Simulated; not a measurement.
# TiZn3: a fit and a missing row

TiZn3, Pm-3m, a = 3.855 Å. The structure is a COD entry; whether it is the stable form wasn't checked. The program: PBEsol, PAW, 420 eV, Γ-centred 10×10×10 mesh on 4 atoms, Gaussian smearing 0.10 eV; no spin polarisation. Symmetry fixes shape and atoms, so the cell is only scaled; pressure is positive in compression.

| V (Å³/atom) | P (GPa) |
| --- | --- |
| 13.465 | 8.16 |
| 13.895 | 3.72 |
| 14.324 | -0.02 |
| 14.754 | -3.18 |
| 15.184 | ? |

Q: Take V0 = 14.324 Å³/atom, count pressures from its P0 = -0.02 GPa, fit the third-order Birch–Murnaghan form to the other rows, and predict the missing pressure.

A: With the Eulerian strain f = ½[(V0/V)^(2/3) − 1] and y = (P − P0)/[3f(1 + 2f)^(5/2)], the form is the line y = B0 + 1.5 B0 (B0′ − 4) f. Rows (f, y): 0.02105, 116.8; 0.01024, 115.7; -0.00976, 113.4. Means f = 0.007177, y = 115.30; Σ(Δf)² = 0.0004887, ΣΔfΔy = 0.05421; the slope is their ratio. y = 114.5 + 110.9 f GPa, so B0 = 114.5 GPa and B0′ = 4 + 2 × (110.9)/(3 × 114.5) = 4.65. At V = 15.184, f = -0.01906, y = 112.39 and P = -5.85 GPa. The run gave -5.85 GPa, the same to the digits shown. The form still works here, 33 % of the fitted range beyond its end.

Spin polarisation was left out, and a magnetic state may lie lower.

Timing: one of the runs behind this, the PBEsol cell relaxation (4 atoms in its input), took 32 s (wall time) on one thread of Arm Neoverse V1, with a peak memory of 0.39 GiB. Command: `dft run input.yaml --threads 1 --pin off --max-ram 2560MiB --backend cpu --events-out ev --progress --plain --runs-dir out`. The host was shared with other jobs. The program was a development build.
